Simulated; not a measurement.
BH₄NF₄, one structure, two calculations

Cell: a computed structure from the Materials Project (it need not be an observed phase), taken as it stands.

Space group Pnma (No. 62); a = 8.9501, b = 5.7811, c = 7.2321 Å.

```csv
site,Wyckoff,site symmetry,x,y,z
B,4c,.m.,0.5732,0.2500,0.8091
H5,4c,.m.,0.8044,0.2500,0.3790
H9,4c,.m.,0.6816,0.2500,0.2021
H13,8d,1,0.6428,0.1054,0.3990
N,4c,.m.,0.6926,0.2500,0.3439
F25,4c,.m.,0.4420,0.2500,0.9168
F29,4c,.m.,0.7009,0.2500,0.9266
F33,8d,1,0.5760,0.0499,0.6950
```

One atom of each set is listed.

First run. All values are calculated (DFT, PBE, plane waves and PAW, scalar-relativistic, 420 eV cutoff, Γ-centred 3×4×3 k-points, Fermi–Dirac smearing 0.02 eV), not measured.

```tsv
site	V_zz (10²¹ V/m²)	η
B	-0.062	0.18
H5	2.98	0.01
H9	3.00	0.00
H13	3.15	0.01
N	-0.29	0.15
F25	15.39	0.03
F29	14.48	0.05
F33	14.44	0.01
```

Second run. The same atoms and settings, except that the functional is r2SCAN and the cutoff is 500 eV.

Question: Given the first result, estimate the second.

Answer: 

| site | V_zz | η | change of V_zz |
| --- | --- | --- | --- |
| B | -0.066 | 0.16 | 0.00 |
| H5 | 2.90 | 0.01 | -0.08 |
| H9 | 2.93 | 0.00 | -0.07 |
| H13 | 3.07 | 0.01 | -0.08 |
| N | -0.31 | 0.11 | -0.02 |
| F25 | 15.32 | 0.02 | -0.07 |
| F29 | 14.54 | 0.04 | +0.06 |
| F33 | 14.51 | 0.01 | +0.07 |

The largest change of V_zz is on H13, from 3.15 to 3.07. In per cent, |V_zz| changes by -2 on H, 0 on F (all sites that start above 0.5).

The lattice is static: at room temperature ammonium may turn and average the couplings of its hydrogen.
For the second run: The largest force is 0.6 eV/Å, so the atoms aren't at the calculated equilibrium and relaxing them would move these values.

Time and hardware: of two timed runs behind this (inputs of 40 atoms), the shorter needed 47 s of wall time and the longer 1.7 min, on one thread of Intel Xeon Platinum 8488C (Sapphire Rapids). Launch command: `dft run input.yaml --threads 1 --pin off --max-ram 2560MiB --backend cpu --events-out ev --progress --plain --runs-dir out`. The hosts were shared with other jobs. The program was a development build.
